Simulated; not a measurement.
**Be: one input, then a changed one**

The cell is the one relaxed in the Materials Project (mp-20), not relaxed further here; entries there can be hypothetical.

First run: DFT, PBE, all-electron LAPW, scalar-relativistic.

Command: `dft run input.yaml --threads 1 --pin off --max-ram 2048MiB --backend cpu --events-out ev --progress --plain --runs-dir out` The run took 6.2 s on 1 thread of Arm Neoverse V2, with other jobs on the host, peak memory 0.24 GiB.

```yaml
crystal:
  lattice:
    - [-1.2531209513, 1.2531209513, 1.2531209513]
    - [1.2531209513, -1.2531209513, 1.2531209513]
    - [1.2531209513, 1.2531209513, -1.2531209513]
  atoms:
    - { symbol: Be, position: [0.0, 0.0, 0.0] }
kpoints:
  mp_grid: { grid: [23, 23, 23] }
  band_path:
    path:
      - [0.0, 0.0, 0.0]
      - [0.5, -0.5, 0.5]
      - [0.0, 0.0, 0.5]
      - [0.0, 0.0, 0.0]
      - [0.25, 0.25, 0.25]
      - [0.5, -0.5, 0.5]
      - [0.25, 0.25, 0.25]
      - [0.0, 0.0, 0.5]
    npoints: 14
scf:
  occupations: { method: fermi_dirac, width: 0.03 }
hamiltonian:
  xc: pbe
  pseudopotentials: { kind: all_electron, lapw: { basis_error: 0.00025 } }
output:
  forces: true
  stress: true
  eigenvalues: true
  fatbands: true
  populations: true
  dos: { projected: true, de: 0.2, e_range: [-14, 8] }
```

Result: converged; pressure -0.90 GPa; no gap on the k mesh; 4 SCF iterations.

The input is then changed:

```diff
@@ -5,7 +5,7 @@
     - [1.2531209513, 1.2531209513, -1.2531209513]
   atoms:
-    - { symbol: Be, position: [0.0, 0.0, 0.0] }
+    - { symbol: Be, position: [0.0, 0.0, 0.0], spin: 4.0 }
 kpoints:
-  mp_grid: { grid: [23, 23, 23] }
+  mp_grid: { grid: [18, 18, 18] }
   band_path:
     path:
@@ -28,6 +28,6 @@
   stress: true
   eigenvalues: true
-  fatbands: true
   populations: true
-  dos: { projected: true, de: 0.2, e_range: [-14, 8] }
+magnetization:
+  spin_polarized: true
```

Problem. Predict the outcome of the changed run.

Solution. It converged; pressure -0.92 GPa; moment 0.00 μB; 17 SCF iterations.
